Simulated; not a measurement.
YAs, DFT, PBEsol, all-electron LAPW, scalar-relativistic, run on 1 thread of Arm Neoverse V1 on a shared host.

The cell is COD entry 9008767, as deposited and not checked against the literature; nothing was relaxed. The listed cell was then made from it by scaling, straining or moving an atom.

Command: `dft run input.yaml --threads 1 --pin off --max-ram 3072MiB --backend cpu --events-out ev --progress --plain --runs-dir out`

```yaml
crystal:
  lattice:
    - [0.0, 2.893, 2.95086]
    - [2.893, 0.0, 2.95086]
    - [2.893, 2.893, 0.0]
  atoms:
    - { symbol: "Y", position: [0.0, 0.0, 0.0] }
    - { symbol: As, position: [0.5, 0.5, 0.5] }
kpoints:
  mp_grid: { grid: [12, 12, 12] }
  band_path:
    path:
      - [0.0, 0.0, 0.0]
      - [0.0, 0.5, 0.5]
      - [0.25, 0.75, 0.5]
      - [0.0, 0.5, 0.0]
      - [0.0, 0.0, 0.0]
      - [0.5, 0.5, 0.0]
      - [0.3701460977, 0.6298539023, 0.0]
      - [-0.3701460977, 0.3701460977, 0.0]
      - [0.0, 0.0, 0.0]
    npoints: 5
scf:
  occupations: { method: fermi_dirac, width: 0.05 }
hamiltonian:
  xc: pbesol
  pseudopotentials: { kind: all_electron, lapw: { basis_error: 0.00025 } }
output:
  forces: true
  stress: true
  eigenvalues: true
```

(1) How large is the problem that the program sets up?

(2) Estimate the wall time and the peak memory.

Results:

(1) 163 irreducible k-points, 403 plane waves at Γ, 32 bands.

(2) 62 s of wall time for 10 SCF iterations, with a peak of 0.73 GiB. Times on shared machines scatter by tens of per cent.
